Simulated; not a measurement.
Runs of the program on Al2O3. It takes space group C2/c (No. 15, monoclinic). The conventional cell has a = 8.867 Å, b = 5.740 Å, c = 5.146 Å, α = 90.00°, β = 115.17°, γ = 90.00°. Al (site symmetry 1) has 5 O at 1.78 to 2.02 Å as nearest neighbours. O (site symmetry 1) is surrounded by 3 Al at 1.78 to 1.89 Å. Around O (site symmetry 2) lie 4 Al at 1.88 to 2.02 Å. The cell comes from a database or a generator and needn't be the stable form of this composition.

| task | level | cell | k mesh | cutoff (eV) | points for each segment of the path | mesh quality | gap on the mesh (eV) | pressure (GPa) | largest force (eV/Å) |
| --- | --- | --- | --- | --- | --- | --- | --- | --- | --- |
| band structure | LDA | as given | 6 × 6 × 6 | 420 | 10 | not flagged | 4.42 | -7.3 | 0.37 |
| single point | PBE | as given | 3 × 3 × 3 | 420 | - | coarse | 4.60 | 0.7 | (a) |
| single point | PBE | as given | 6 × 6 × 6 | 250 | - | not flagged | (b) | 3.9 | 0.45 |
| band structure | r2SCAN | as given | 6 × 6 × 6 | 500 | 10 | not flagged | 5.25 | -4.6 | 0.23 |
| relaxation of cell and atoms | PBEsol+D3(BJ) | relaxed | 6 × 6 × 6 | 420 | - | not flagged | 4.68 | 0.0 | - |

Alike in all rows: potentials or basis built-in PAW; no spin polarisation; smearing fermi-dirac 0.05 eV.

**Question.** Estimate the missing entries.

**Answer.** (a) 0.05; (b) 4.41.

Caveats: some runs use coarse meshes; the PAW data sets come from PBE, with cores solved anew for the run's functional, which leaves a small shift of forces and pressure (some runs); odd divisions of the mesh miss points on the zone boundary, where band edges often lie, so the gap on the mesh can be too wide (some runs); the pressure holds a Pulay correction of +69.0 GPa for the finite cutoff (some runs); the cutoff lies under the one recommended for these potentials (some runs); the plane-wave basis is chosen anew once the cell has moved, so the energies of steps on either side of that aren't comparable (some runs).

A k mesh can miss the band edges.

Wall-clock times with 10 atoms in the input: PBE single point (2 runs), 0.96 to 2.4 s each; LDA band structure, 16 s; r2SCAN band structure, 26 s; PBEsol+D3(BJ) cell relaxation, 49 s. They ran on 4 threads of Arm Neoverse V1. Launch command: `dft run input.yaml --threads 4 --pin off --max-ram 11264MiB --backend cpu --events-out ev --progress --plain --runs-dir out`. Each time covers all that its run computed. The hosts were shared, so the times are rough. The program was a development build.
